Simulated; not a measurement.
Crystal: MnAu.

```xyz
2
Lattice="3.2078 0.0000 0.0000 0.0000 3.2078 0.0000 0.0000 0.0000 3.2078" Properties=species:S:1:pos:R:3 pbc="T T T"
Au    0.0000    0.0000    0.0000
Mn    1.6039    1.6039    1.6039
```

The cell comes from a database or a generator and needn't be the stable form of this composition.

Base run:

* Program: an electronic-structure code
* Functional: PBE
* Potentials or basis: built-in PAW
* Cutoff: 420 eV (not typed: the program's choice for these potentials)
* k mesh: 8 × 8 × 8
* Occupations: fermi-dirac, width 0.05 eV
* Spin: no spin polarisation

Its results: band gap on the k mesh none (metal or under the smearing width); pressure -17.6 GPa.

**Question.** The run is repeated on the same cell with these changes: spin from no spin polarisation to collinear spin, random start. What comes out?

**Answer.** Band gap on the k mesh none (metal or under the smearing width); pressure 0.6 GPa; net moment 4.06 μB per cell; site moments Au +0.08; Mn +3.90 μB.

Of two timed runs behind this (PBE single point; inputs of 2 atoms), the shorter took 1.9 s of wall time and the longer 5.6 s, on 2 threads of Arm Neoverse N1. The hosts were shared, so the times are rough. The program was a development build.
